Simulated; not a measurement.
**Property card for NaCrO₂**

Method: DFT PBE+U, scalar-relativistic, plane waves, PAW.

Cutoff 420 eV; k points 9×9×9 on the computed 4-atom cell (Γ-centred); Gaussian smearing, width 0.02 eV; U_eff Cr 3.70 eV on the d shells (Löwdin-orthogonalised atomic orbitals); collinear spin from starting moments 0 2.8 0 0 μB.

The structure is relaxed at this level of theory with its symmetry kept. Whether it is the stable form of this composition wasn't checked.

```cif
data_structure
_symmetry_space_group_name_H-M 'R-3m:H'
_symmetry_Int_Tables_number 166
_cell_length_a 3.0360
_cell_length_b 3.0360
_cell_length_c 16.0363
_cell_angle_alpha 90.000
_cell_angle_beta 90.000
_cell_angle_gamma 120.000
_cell_volume 128.01
loop_
_atom_site_label
_atom_site_type_symbol
_atom_site_symmetry_multiplicity
_atom_site_Wyckoff_symbol
_atom_site_fract_x
_atom_site_fract_y
_atom_site_fract_z
_atom_site_occupancy
Na1 Na 3 b 0.66667 0.33333 0.83333 1
Cr1 Cr 3 a 0.00000 0.00000 0.00000 1
O1 O 6 c 0.33333 0.66667 0.93456 1
```

**Question.** Kohn–Sham band gap?

**Answer.** 2.82 eV, indirect from (0.391, 0.391, -0.448) to (0.247, 0.247, -0.492) (the valley at (0.286, 0.000, 0.000) lies within 0.03 eV, so the order isn't resolved).

**Question.** Löwdin character of the top 1 eV of the valence band?

**Answer.** O 2p 54 %, Cr 3d 42 %.

**Question.** Löwdin character of the lowest 1 eV of the conduction band?

**Answer.** Cr 3d 65 %, O 2p 26 %.

**Question.** Electron masses at the edge by Cartesian direction of the standard setting (m_e; degenerate bands sorted by energy; no spin-orbit coupling)?

**Answer.** x: 1.2; y: 0.71; z: 1.4.

**Question.** Hole masses at the edge by Cartesian direction of the standard setting (m_e; degenerate bands sorted by energy; no spin-orbit coupling)?

**Answer.** x: 6.8; y: 1.4; z: 3.2.

**Question.** Bulk modulus?

**Answer.** 117 GPa.

**Question.** Its pressure derivative?

**Answer.** 4.5.

**Question.** Bader charges (e)?

**Answer.** Na (1 in the cell) 0.85, Cr (1 in the cell) 1.77, O (2 in the cell) -1.31.

**Question.** Total moment?

**Answer.** 3.00 μB per cell.

**Question.** Site moments (μB; atoms counted from 1 over the whole cell)?

**Answer.** Cr (atom 2) 2.55.

The state reached may not be the lowest one.

Only this magnetic start was tried.

Cost: 11 runs of about 10 core-minutes in all, on Arm Neoverse V1 (shared hosts).